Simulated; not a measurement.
# In2O3: Be on an In site

All numbers are calculated (PBE, collinear spin where a state has unpaired electrons to hold, no spin-orbit coupling; PAW set soft_2, 420 eV, k-mesh 2×2×2 shifted by half a step), not measured.

The relaxed host crystal (Kohn–Sham gap 0.96 eV over the whole zone):

```
In O
1.0
     2.78762    1.60943    4.91903
    -2.78762    1.60943    4.91903
     0.00000   -3.21886    4.91903
In O
4 6
Direct
  0.64280 0.64280 0.64280
  0.85720 0.85720 0.85720
  0.35720 0.35720 0.35720
  0.14280 0.14280 0.14280
  0.04657 0.75000 0.45343
  0.75000 0.45343 0.04657
  0.45343 0.04657 0.75000
  0.95343 0.25000 0.54657
  0.54657 0.95343 0.25000
  0.25000 0.54657 0.95343
```

Supercell of 40 atoms, rows of the matrix [[-1,1,1],[1,-1,1],[1,1,-1]] times the cell vectors; Be on an In site at (0.643, 0.643, 0.643) in fractions of the cell above. Atoms are relaxed at the host's cell; charged cells sit in a uniform background.

Nearest atoms to the Be atom: in the perfect crystal O 2.16 Å, O 2.16 Å, O 2.16 Å, O 2.29 Å, O 2.29 Å, O 2.29 Å; charge 0: O 1.64 Å, O 1.64 Å, O 1.64 Å; charge -1: O 1.64 Å, O 1.64 Å, O 1.64 Å.

The largest move of an atom from its ideal place is 0.9 Å at charge 0, 0.9 Å at charge -1, so the cell rearranged and didn't merely relax.

```
charge  moment of the cell (μB)  moment on Be (μB)  gap of the cell on the mesh (eV)                                carriers
     0                     1.00               0.00                              0.07  in a band of the host or near its edge
    -1                     0.00               0.00                              2.23                       none in the bands
```

On this mesh the host's own supercell has a gap of 2.39 eV.

At charge 0 a carrier lies in a band of the host or at its edge (levels aligned by the semicore states), so it isn't shown to be bound to the defect (semilocal functionals spread carriers too far and can miss a bound one), and no level is taken from that state.

No formation energy is given, since the neutral cell holds a carrier in a band.

Caveats: semilocal functionals make gaps too small, which shifts levels too; small supercell, so energies and levels can be off by tenths of an eV; the atoms kept the symmetry of the start, so a distorted state could lie lower.

Run times: 6 of the runs behind this needed 3.2 s to 3.2 min of wall time each (median 27 s), on 8 threads of Arm Neoverse V2. Among them: PBE single point (40 atoms), 3.2 s; PBE cell relaxation (10 atoms), 16 s; PBE relaxation (2 runs, 40 atoms), 38 s to 3.2 min each; PBE phonon run, 2.3 min. Launch command: `dft run input.yaml --threads 8 --pin off --max-ram 16384MiB --backend cpu --events-out ev --progress --plain --runs-dir out`. The times give a sense of scale, and aren't a controlled comparison. The machines were shared, so the times are rough. The program was a development build.
